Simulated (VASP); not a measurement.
The system is YSi2.

```
Y Si
1.0
     4.07549    0.00000    0.00000
    -2.03774    3.52947    0.00000
     0.00000    0.00000    3.99013
Y Si
1 2
Direct
  0.00000 0.00000 0.00000
  0.33333 0.66667 0.50000
  0.66667 0.33333 0.50000
```

The cell comes from a database or a generator and needn't be the stable form of this composition.

| Item | Value |
| --- | --- |
| Program | VASP 6.6.1 |
| Task | relaxation of cell and atoms |
| Functional | PBEsol |
| Potentials or basis | VASP PAW PBE potentials, release 64 (Y_sv, Si) |
| Cutoff | 600 eV |
| k mesh | 12 × 12 × 10 |
| Occupations | gaussian, width 0.1 eV |
| Spin | no spin polarisation |

At the start: pressure -2.2 GPa; volume 19.13 Å³/atom.

Problem. How do energy, volume and symmetry change on relaxing?

Solution. Over 5 steps the energy falls by 5.5 meV/atom and the volume is 18.58 Å³/atom (-2.9 %); space group P6/mmm (No. 191, to 0.05 Å).

Step by step:
```tsv
step	energy change (eV)	largest force (eV/Å)	pressure (GPa)	volume (Å³)
1	0.0000	0.0000	-2.25	57.40
2	-0.0122	0.0000	1.14	55.19
3	-0.0136	0.0000	0.27	55.71
4	-0.0161	0.0000	0.11	55.73
5	-0.0165	0.0000	0.02	55.74
```

Final structure:
```xyz
3
Lattice="4.0669 0.0000 0.0000 -2.0334 3.5220 0.0000 0.0000 0.0000 3.8915" Properties=species:S:1:pos:R:3 pbc="T T T"
Y     0.0000    0.0000    0.0000
Si    0.0000    2.3480    1.9458
Si    2.0334    1.1740    1.9458
```

Caveat: the PAW data sets were made with another functional, which shifts forces and pressure a little.

The PBEsol cell relaxation behind this (3 atoms in its input) took 2.5 min of wall time on one MPI rank of Intel Xeon 6975P-C (Granite Rapids). Launch command: `mpirun -np 1 vasp_std > vasp.out`. The host was shared with other jobs, which can slow a run.
